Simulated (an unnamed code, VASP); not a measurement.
C in VASP and in the unnamed code

INCAR

```
SYSTEM = C
  PREC = Accurate
  ENCUT = 520
  EDIFF = 1E-6
  ISMEAR = 0
  SIGMA = 0.05
  LREAL = .FALSE.
  LASPH = .TRUE.
  NELM = 100
  ALGO = Normal
  ISIF = 2
  LWAVE = .FALSE.
  LCHARG = .FALSE.
  GGA = PE
  IVDW = 12
  NBANDS = 11
```

The input KPOINTS:

```
regular mesh
0
G
  15 15 15
  0 0 0
```

File POSCAR:

```
C
1.0
    1.2222687308      0.7056771807      3.3334883167
   -1.2222687308      0.7056771807      3.3334883167
    0.0000000000     -1.4113543615      3.3334883167
C
2
Direct
    0.1590590155      0.1590590155      0.1590590155
    0.8409409845      0.8409409845      0.8409409845
```

Input for the unnamed code:

```yaml
crystal:
  lattice:
    - [1.2222687308, 0.7056771807, 3.3334883167]
    - [-1.2222687308, 0.7056771807, 3.3334883167]
    - [0.0, -1.4113543615, 3.3334883167]
  atoms:
    - { symbol: C, position: [0.1590590155, 0.1590590155, 0.1590590155] }
    - { symbol: C, position: [0.8409409845, 0.8409409845, 0.8409409845] }
basis:
  ecutwfc: 520.0
kpoints:
  mp_grid: { grid: [15, 15, 15] }
hamiltonian:
  xc: pbe
  dispersion: d3bj
scf:
  occupations: { method: gaussian, width: 0.05 }
output:
  forces: true
  stress: true
  eigenvalues: true
```

Change from the starting cell: mode 4 frozen in at -0.076 Å, equal normal strain along x, y and z -0.0083.

Alike in both runs: task single point; functional PBE; dispersion D3(BJ); k mesh 15 × 15 × 15; occupations gaussian, width 0.05 eV; no spin polarisation.

```csv
,VASP,unnamed code
version,VASP 6.6.1,unnamed code
potentials or method,"VASP PAW PBE potentials, release 64 (C)","scalar-relativistic, plane waves, PAW"
plane-wave cutoff (eV),520,520
valence electrons in the cell,8,8
```

|  | VASP | unnamed code | unnamed code less VASP |
| --- | --- | --- | --- |
| gap on the k mesh at the Fermi level (eV) | 0.96 | 0.96 | 0.000 |
| least direct gap on the mesh (eV) | 0.96 | 0.96 | 0.000 |
| pressure (GPa) | 6.6 | 6.2 | -0.46 |
| largest component of the traceless stress (GPa) | 10.50 | 9.96 | -0.540 |
| rms of the force components (eV/Å) | 1.431 | 1.436 | +0.0052 |

Atom by atom the forces differ by 0.005 eV/Å (rms over components).

Caveats: an odd mesh through Γ misses points on the zone boundary, where band edges often lie; forces of over 1 eV/Å show positions far from the minimum, so gaps and moduli don't describe the material at rest.

Run times:

- unnamed code: 1.2 s of wall time on 1 thread of an AMD EPYC 9R45 (Zen 5), started by `dft run input.yaml --threads 1 --pin off --max-ram 2048MiB --backend cpu --events-out ev --progress --plain --runs-dir out`.

Each time is that of a single run on a host shared with other jobs, which can slow it. A time includes anything else that the run computed. The unnamed code was a development build. These times show the scale of the cost.
